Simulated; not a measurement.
CrBr2:

```
Br Cr
1.0
     3.74467   -1.83106    0.00000
     3.74467    1.83106    0.00000
    -0.72685    0.00000    6.46595
Br Cr
2 1
Direct
  0.35423 0.35423 0.76677
  0.64577 0.64577 0.23323
  0.00000 0.00000 0.00000
```

The cell is a database's computed one.

```yaml
Program: an electronic-structure code
Task: relaxation of cell and atoms
Functional: BLYP
Dispersion: D3(BJ)
Potentials_or_basis: built-in PAW
Cutoff: "420 eV (not typed: the program's choice for these potentials)"
k_mesh: 8 × 8 × 4
Occupations: fermi-dirac, width 0.05 eV
Spin: collinear spin, ferromagnetic start
Starting_moments: "[0.0, 0.0, 3.0] μB"
```

At the start: volume 29.56 Å³/atom.

Q: How do energy, volume and symmetry change on relaxing?

A: It ends after 8 steps and the volume is 25.23 Å³/atom (-14.6 %); space group C2/m (No. 12, to 0.05 Å); moment 4.00 μB per cell.

Step by step:
```
step  energy change (eV)  largest force (eV/Å)  volume (Å³)
   1              0.0000                0.1202        88.67
   2             -0.0884                0.1168        78.94
   3             -0.1036                0.1643        73.23
   4             -0.1155                0.0724        75.61
   5             -0.1161                0.0217        76.02
   6             -0.1166                0.0039        75.74
   7             -0.1166                0.0003        75.69
   8             -0.1146                0.0006        75.69
```

Final structure:
```
CELL_PARAMETERS angstrom
3.48475 -1.82285 0.06726
3.48475 1.82285 0.06726
-0.56026 0.00000 5.94691
ATOMIC_POSITIONS crystal
Br 0.35015 0.35015 0.74530
Br 0.64985 0.64985 0.25470
Cr 0.00000 0.00000 0.00000
```

Caveat: the plane-wave basis is chosen anew once the cell has moved, so the energies of steps on either side of that aren't comparable; the PAW data sets come from PBE, with cores solved anew for the run's functional, which leaves a small shift of forces and pressure.

Timing: the BLYP+D3(BJ) cell relaxation behind this (3 atoms in its input) took 18 s of wall time on 2 threads of AMD EPYC 9R45 (Zen 5), with a peak memory of 0.6 GiB. The command was `dft run input.yaml --threads 2 --pin off --max-ram 5632MiB --backend cpu --events-out ev --progress --plain --runs-dir out`. The host was shared, so the time is rough. The program was a development build.
